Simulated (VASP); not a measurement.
# HfB (Fm-3m) in VASP: further runs, part 2 of 2

VASP 6.6.1. The steps go on from the part before.

## (9) Equation of state, PBEsol, 11.59 Å³/atom (volume scaled by 0.94)

The input, INCAR:

```
SYSTEM = HfB
PREC     = Accurate       ! precision mode
ENCUT    = 520            ! plane-wave cutoff, eV
EDIFF    = 1E-7           ! SCF threshold, eV
ISMEAR   = -1             ! smearing method
SIGMA    = 0.05           ! smearing width, eV
LREAL    = .False.        ! projectors in reciprocal space
LASPH    = .True.         ! aspherical terms in the spheres
NELM     = 80             ! most SCF steps
ALGO     = Normal         ! electronic algorithm
ISIF     = 2              ! what is computed and relaxed
LWAVE    = .False.        ! write WAVECAR
LCHARG   = .False.        ! write CHGCAR
GGA      = PS             ! functional
NBANDS   = 14             ! bands
```

The input, KPOINTS:

```
regular mesh
0
Gamma
  10 10 10
  0 0 0
```

The input, POSCAR:

```
HfB
1.0
    0.0000000000      2.2628439111      2.2628439111
    2.2628439111      0.0000000000      2.2628439111
    2.2628439111      2.2628439111      0.0000000000
Hf B
1 1
Direct
    0.5000000000      0.5000000000      0.5000000000
    0.0000000000      0.0000000000      0.0000000000
```

Potentials or basis: VASP PAW PBE potentials, release 64 (Hf_pv, B).

On the command line:

```
cat potpaw_PBE.64/Hf_pv/POTCAR potpaw_PBE.64/B/POTCAR > POTCAR
mpirun -np 1 vasp_std > vasp.out
```

Wall time 18 s (1 thread of Intel Xeon Platinum 8375C at 2.90GHz (Ice Lake), shared host); peak memory 0.14 GiB.

It converged, with:

```
Free energy            : -17.8985 eV
Pressure               : 43.0 GPa
Band gap on the k mesh : none (metal or under the smearing width)
```

Caveat: the PAW data sets were made with another functional, which shifts forces and pressure a little.

## (10) Equation of state, PBEsol, 11.83 Å³/atom (volume scaled by 0.96)

INCAR is that of step 9.

KPOINTS is that of step 9.

The input, POSCAR:

```
HfB
1.0
    0.0000000000      2.2787799567      2.2787799567
    2.2787799567      0.0000000000      2.2787799567
    2.2787799567      2.2787799567      0.0000000000
Hf B
1 1
Direct
    0.5000000000      0.5000000000      0.5000000000
    0.0000000000      0.0000000000      0.0000000000
```

On the command line:

```
cat potpaw_PBE.64/Hf_pv/POTCAR potpaw_PBE.64/B/POTCAR > POTCAR
mpirun -np 1 vasp_std > vasp.out
```

Wall time 17 s (1 thread of Intel Xeon Platinum 8375C at 2.90GHz (Ice Lake), shared host); peak memory 0.15 GiB.

Results (log left out):

| Quantity | Value |
| --- | --- |
| Free energy | -18.0204 eV |
| Pressure | 36.2 GPa |
| Band gap on the k mesh | none (metal or under the smearing width) |

Caveat: the PAW data sets were made with another functional, which shifts forces and pressure a little.

## (11) Equation of state, PBEsol, 12.08 Å³/atom (volume scaled by 0.98)

INCAR is that of step 10.

KPOINTS is that of step 10.

The input, POSCAR:

```
HfB
1.0
    0.0000000000      2.2944961772      2.2944961772
    2.2944961772      0.0000000000      2.2944961772
    2.2944961772      2.2944961772      0.0000000000
Hf B
1 1
Direct
    0.5000000000      0.5000000000      0.5000000000
    0.0000000000      0.0000000000      0.0000000000
```

On the command line:

```
cat potpaw_PBE.64/Hf_pv/POTCAR potpaw_PBE.64/B/POTCAR > POTCAR
mpirun -np 1 vasp_std > vasp.out
```

It took 16 s on 1 thread of Intel Xeon Platinum 8375C at 2.90GHz (Ice Lake), shared host; peak memory 0.15 GiB.

It converged, with:

- Free energy: -18.1223 eV
- Pressure: 30.0 GPa
- Band gap on the k mesh: none (metal or under the smearing width)

Caveat: the PAW data sets were made with another functional, which shifts forces and pressure a little.

## (12) Equation of state, PBEsol, 12.57 Å³/atom (volume scaled by 1.02)

INCAR is that of step 11.

KPOINTS is that of step 11.

The input, POSCAR:

```
HfB
1.0
    0.0000000000      2.3252984591      2.3252984591
    2.3252984591      0.0000000000      2.3252984591
    2.3252984591      2.3252984591      0.0000000000
Hf B
1 1
Direct
    0.5000000000      0.5000000000      0.5000000000
    0.0000000000      0.0000000000      0.0000000000
```

Potentials or basis: VASP PAW PBE potentials, release 64 (Hf_pv, B).

On the command line:

```
cat potpaw_PBE.64/Hf_pv/POTCAR potpaw_PBE.64/B/POTCAR > POTCAR
mpirun -np 1 vasp_std > vasp.out
```

It took 19 s on 1 thread of Intel Xeon Platinum 8375C at 2.90GHz (Ice Lake), shared host; peak memory 0.15 GiB.

It converged, with:

```
Free energy            : -18.2729 eV
Pressure               : 19.2 GPa
Band gap on the k mesh : none (metal or under the smearing width)
```

Caveat: the PAW data sets were made with another functional, which shifts forces and pressure a little.

## (13) Equation of state, PBEsol, 12.82 Å³/atom (volume scaled by 1.04)

INCAR is that of step 12.

KPOINTS is that of step 12.

The input, POSCAR:

```
HfB
1.0
    0.0000000000      2.3403982228      2.3403982228
    2.3403982228      0.0000000000      2.3403982228
    2.3403982228      2.3403982228      0.0000000000
Hf B
1 1
Direct
    0.5000000000      0.5000000000      0.5000000000
    0.0000000000      0.0000000000      0.0000000000
```

On the command line:

```
cat potpaw_PBE.64/Hf_pv/POTCAR potpaw_PBE.64/B/POTCAR > POTCAR
mpirun -np 1 vasp_std > vasp.out
```

Run time: 25 s. Hardware: 1 thread of Intel Xeon Platinum 8375C at 2.90GHz (Ice Lake), shared host; peak memory 0.17 GiB.

The run converged. Its results:

```
Free energy            : -18.3247 eV
Pressure               : 14.4 GPa
Band gap on the k mesh : none (metal or under the smearing width)
```

Caveat: the PAW data sets were made with another functional, which shifts forces and pressure a little.

## (14) Equation of state, PBEsol, 13.07 Å³/atom (volume scaled by 1.06)

INCAR is that of step 13.

KPOINTS is that of step 13.

The input, POSCAR:

```
HfB
1.0
    0.0000000000      2.3553056198      2.3553056198
    2.3553056198      0.0000000000      2.3553056198
    2.3553056198      2.3553056198      0.0000000000
Hf B
1 1
Direct
    0.5000000000      0.5000000000      0.5000000000
    0.0000000000      0.0000000000      0.0000000000
```

On the command line:

```
cat potpaw_PBE.64/Hf_pv/POTCAR potpaw_PBE.64/B/POTCAR > POTCAR
mpirun -np 1 vasp_std > vasp.out
```

Wall time 34 s (1 thread of Intel Xeon Platinum 8375C at 2.90GHz (Ice Lake), shared host); peak memory 0.16 GiB.

The run converged. Its results:

```yaml
Free_energy: -18.3625 eV
Pressure: 10.1 GPa
Band_gap_on_the_k_mesh: none (metal or under the smearing width)
```

Caveat: the PAW data sets were made with another functional, which shifts forces and pressure a little.

## (15) Equation of state, PBEsol

Potentials or basis: VASP PAW PBE potentials, release 64 (Hf_pv, B).

This step only gathers the single runs of the series.

What came out:

* Equilibrium volume: 13.75 Å³/atom (rough: see the caveat)
* Bulk modulus: 181 GPa (rough)

Energy against volume, from the lowest point:
| volume (Å³/atom) | energy (meV/atom) |
| --- | --- |
| 11.587 | 232.00 |
| 11.833 | 171.06 |
| 12.080 | 120.12 |
| 12.326 | 78.30 |
| 12.573 | 44.81 |
| 12.819 | 18.93 |
| 13.066 | 0.00 |

Caveat: the minimum lies near or beyond the end of the volumes run; the PAW data sets were made with another functional, which shifts forces and pressure a little.
